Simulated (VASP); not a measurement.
Runs of VASP 6.6.1 on BAs. The structure is cubic, space group F-43m (No. 216). Conventional cell: a = 4.777 Å, b = 4.777 Å, c = 4.777 Å, α = 90.00°, β = 90.00°, γ = 90.00°. As (site symmetry -43m) has 4 B at 2.07 Å as nearest neighbours. B (site symmetry -43m) is surrounded by 4 As at 2.07 Å. 

```csv
task,level,cell,k mesh,cutoff (eV),smearing,grid for exact exchange (PRECFOCK),exchange at q = 0,mesh quality,gap on the mesh (eV),pressure (GPa),relaxed volume (Å³/atom)
relaxation of the atoms,r2SCAN,"atoms relaxed from: atoms moved at random, drawn with an rms of 0.02 Å",10 × 10 × 10,520,gaussian 0.05 eV,-,-,not flagged,1.37,0.9,-
relaxation of cell and atoms,r2SCANh,relaxed,5 × 5 × 5,600,gaussian 0.05 eV,Fast,truncated,coarse,1.87,0.1,13.60
single point,r2SCAN,as given,10 × 10 × 10,520,fermi-dirac 0.05 eV,-,-,not flagged,1.37,0.9,-
relaxation of cell and atoms,MS2,relaxed,10 × 10 × 10,600,gaussian 0.05 eV,-,-,not flagged,1.54,-0.1,-
relaxation of cell and atoms,r2SCAN,relaxed,10 × 10 × 10,600,gaussian 0.05 eV,-,-,not flagged,1.38,0.0,(a)
relaxation of cell and atoms,r2SCAN+D3(BJ),relaxed,10 × 10 × 10,600,gaussian 0.05 eV,-,-,not flagged,1.36,0.0,(b)
```

Alike in all rows: potentials or basis VASP PAW PBE potentials, release 64 (As, B); no spin polarisation.

Q: Estimate the missing entries.

A: (a) 13.71; (b) 13.54.

Caveats: some runs use coarse meshes; the PAW data sets were made with another functional, which shifts forces and pressure a little; an odd mesh through Γ misses points on the zone boundary, where band edges often lie (some runs); the relaxation stopped at its first step, so nothing moved (some runs).

A k mesh can miss the band edges, and the runs leave out spin-orbit coupling on As.

Wall time of the runs with 2 atoms in the input: MS2 cell relaxation, 76 s; r2SCAN single point, 83 s; r2SCANh cell relaxation, 95 s; r2SCAN+D3(BJ) cell relaxation, 1.8 min; r2SCAN cell relaxation, 2.4 min; r2SCAN relaxation, 20 min. They ran on one MPI rank of Intel Xeon Platinum 8559C (Emerald Rapids). Launch command: `mpirun -np 1 vasp_std > vasp.out`. This isn't a like-for-like benchmark. The hosts were shared, so the times are rough.
